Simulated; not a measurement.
Input, command and steps of a relaxation.

```yaml
crystal:
  lattice:
    - [3.8879228767, 0.0, 0.0]
    - [0.0, 3.8879228767, 0.0]
    - [0.0, 0.0, 3.9826539925]
  atoms:
    - { symbol: Sr, position: [0.0, 0.0, 0.0] }
    - { symbol: Ti, position: [0.5, 0.5, 0.5] }
    - { symbol: O, position: [0.5, 0.0, 0.5] }
    - { symbol: O, position: [0.5, 0.5, 0.0] }
    - { symbol: O, position: [0.0, 0.5, 0.5] }
basis:
  ecutwfc: 420
kpoints:
  mp_grid: { grid: [8, 8, 8] }
hamiltonian:
  xc: pbe
  hubbard: { sites: [{ species: Ti, l: d, u_eff: 4.0 }] }
scf:
  occupations: { method: gaussian, width: 0.02 }
output:
  forces: true
  stress: true
  eigenvalues: true
relax:
  adjacent_minimum: "off"
  f_tol: 0.008
  max_steps: 40
  cell: { stress_tol: 0.015, fix: [a, b, gamma] }
```

```bash
dft run input.yaml --threads 1 --pin off --max-ram 2560MiB --backend cpu --events-out ev --progress --plain --runs-dir out
```

These are results of DFT PBE+U, scalar-relativistic, plane waves, PAW, not measurements.

Of 4 frames 3 are shown, positions in Å and forces in eV/Å; the SCF threshold varies from step to step. Steps run on the plane waves of an earlier cell, with a Pulay correction in the pressure. The basis is chosen afresh for the last frame, the zero of the energies, and at times for earlier ones too; energy and pressure step there, also at an unchanged geometry.

```xyz
5
Lattice="3.8879 0.0000 0.0000 0.0000 3.8879 0.0000 0.0000 0.0000 3.9827" Properties=species:S:1:pos:R:3:forces:R:3 pbc="T T T" step=1 free_energy_over_end_meV_per_atom=0.01 pressure_GPa=3.92
Sr    0.0000    0.0000    0.0000    0.0000    0.0000    0.0000
Ti    1.9440    1.9440    1.9913    0.0000    0.0000    0.0000
O     1.9440    0.0000    1.9913    0.0000    0.0000    0.0000
O     1.9440    1.9440    0.0000    0.0000    0.0000    0.0000
O     0.0000    1.9440    1.9913    0.0000    0.0000    0.0000
5
Lattice="3.8879 0.0000 0.0000 0.0000 3.8879 0.0000 0.0000 0.0000 3.9852" Properties=species:S:1:pos:R:3:forces:R:3 pbc="T T T" step=2 free_energy_over_end_meV_per_atom=0.03 pressure_GPa=3.81
Sr    0.0000    0.0000    0.0000    0.0000    0.0000    0.0000
Ti    1.9440    1.9440    1.9926    0.0000    0.0000    0.0000
O     1.9440    0.0000    1.9926    0.0000    0.0000    0.0000
O     1.9440    1.9440    0.0000    0.0000    0.0000    0.0000
O     0.0000    1.9440    1.9926    0.0000    0.0000    0.0000
5
Lattice="3.8879 0.0000 0.0000 0.0000 3.8879 0.0000 0.0000 0.0000 3.9869" Properties=species:S:1:pos:R:3:forces:R:3 pbc="T T T" step=4 free_energy_over_end_meV_per_atom=0.00 pressure_GPa=3.74
Sr    0.0000    0.0000    0.0000    0.0000    0.0000    0.0000
Ti    1.9440    1.9440    1.9935    0.0000    0.0000    0.0000
O     1.9440    0.0000    1.9935    0.0000    0.0000    0.0000
O     1.9440    1.9440    0.0000    0.0000    0.0000    0.0000
O     0.0000    1.9440    1.9935    0.0000    0.0000    0.0000
```

It took 13 s on 1 thread of AMD EPYC 9R45 96-Core Processor (Zen 5) (shared host), peak memory 0.54 GiB.